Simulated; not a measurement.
Write the native input for the program that does the following.

* Task: band structure
* Functional: PBEsol
* Potentials or basis: built-in PAW
* Cutoff: 420 eV (not typed: the program's choice for these potentials)
* k mesh: 11 × 11 × 11
* Occupations: fermi-dirac, width 0.05 eV
* Spin: spin-orbit coupling, no magnetisation
* Path: [["G", "X", "Y", "S", "G", "Z", "S1", "N", "P", "Y1", "Z"], ["X", "P"]]
* Points for each segment of the path: 14

TiPd2:

```
Pd Ti
1.0
    -1.63740    1.63740    4.38823
     1.63740   -1.63740    4.38823
     1.63740    1.63740   -4.38823
Pd Ti
2 1
Direct
  0.34314 0.34314 0.00000
  0.65687 0.65687 0.00000
  0.00000 0.00000 0.00000
```

The cell comes from a database or a generator and needn't be the stable form of this composition.

These files were run (other wordings do the same):

input.yaml

```yaml
crystal:
  lattice:
    - [-1.637398, 1.637398, 4.388233]
    - [1.637398, -1.637398, 4.388233]
    - [1.637398, 1.637398, -4.388233]
  atoms:
    - { symbol: Pd, position: [0.343135, 0.343135, 0.0] }
    - { symbol: Pd, position: [0.656865, 0.656865, 0.0] }
    - { symbol: Ti, position: [0.0, 0.0, 0.0] }
hamiltonian:
  xc: pbesol
  pseudopotentials: { kind: paw_fr }
magnetization:
  noncollinear: true
  spin_orbit: true
kpoints:
  mp_grid: { grid: [11, 11, 11] }
  band_path:
    path:
      - [[0.0, 0.0, 0.0], [-0.5, 0.5, 0.0], [-0.5, 0.5, -0.0696144117], [-0.2848072059, 0.2848072059, -0.2848072059], [0.0, 0.0, 0.0], [0.5, 0.5, -0.5], [0.2848072059, 0.7151927941, -0.7151927941], [0.0, 0.5, -0.5], [-0.25, 0.75, -0.25], [0.0696144117, 0.9303855883, -0.5], [0.5, 0.5, -0.5]]
      - [[-0.5, 0.5, 0.0], [-0.25, 0.75, -0.25]]
    npoints: 14
scf:
  occupations: { method: fermi_dirac, width: 0.05 }
  n_extra_bands: 7
output:
  forces: true
  stress: true
  eigenvalues: true
  fatbands: false
```

Potentials or basis: built-in PAW.

Command:

```console
$ dft run input.yaml --threads 2 --pin off --max-ram 5632MiB --backend cpu --events-out ev --progress --plain --runs-dir out
```

Results of the run:

- Pressure: -8.3 GPa
- Largest force: 0.071 eV/Å
- Band gap on the k mesh: none (metal or under the smearing width)

Caveat: the PAW data sets come from PBE, with cores solved anew for the run's functional, which leaves a small shift of forces and pressure.

It took 110 s on 2 threads of Arm Neoverse V1 (shared host), peak memory 0.83 GiB.
